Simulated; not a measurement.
Input and command of a plane-wave DFT calculation:

```yaml
crystal:
  lattice:
    - [5.020140861, 0.0, 0.0]
    - [-2.5100704305, 4.3475695162, 0.0]
    - [0.0, 0.0, 5.5089608471]
  atoms:
    - { symbol: Si, position: [0.587602864, 0.0813220788, 0.3333333333] }
    - { symbol: Si, position: [1.1110880255, 0.5578369173, 0.6666666667] }
    - { symbol: Si, position: [0.634573187, 0.6048072403, 0.0] }
    - { symbol: O, position: [0.4144616106, 0.2557761119, 0.205440065] }
    - { symbol: O, position: [0.7442238881, 0.1586854988, 0.5387733983] }
    - { symbol: O, position: [0.8413145012, 0.5855383894, 0.8721067316] }
    - { symbol: O, position: [0.2557761119, 0.4144616106, 0.794559935] }
    - { symbol: O, position: [0.1586854988, 0.7442238881, 0.4612266017] }
    - { symbol: O, position: [0.5855383894, 0.8413145012, 0.1278932684] }
basis:
  ecutwfc: 420
kpoints:
  mp_grid: { grid: [6, 6, 4] }
hamiltonian:
  xc: pbe
scf:
  occupations: { method: gaussian, width: 0.05 }
output:
  forces: true
  stress: true
  eigenvalues: true
  write_density: true
  write_potential: true
  elf: true
  volumetric_format: npy
```

```bash
dft run input.yaml --threads 2 --pin off --max-ram 5120MiB --backend cpu --events-out ev --progress --plain --runs-dir out
```

Processor: Intel(R) Xeon(R) 6975P-C (Granite Rapids), 2 threads, on a host shared with other jobs.

Question: Estimate time, memory and problem size.

Answer: About 10 s on 2 threads of Intel(R) Xeon(R) 6975P-C (Granite Rapids), with other jobs on the host, peak memory 0.54 GiB. It solves 33 bands at 76 k points (the mesh reduced by symmetry) with about 2365 plane waves, in 8 SCF iterations.
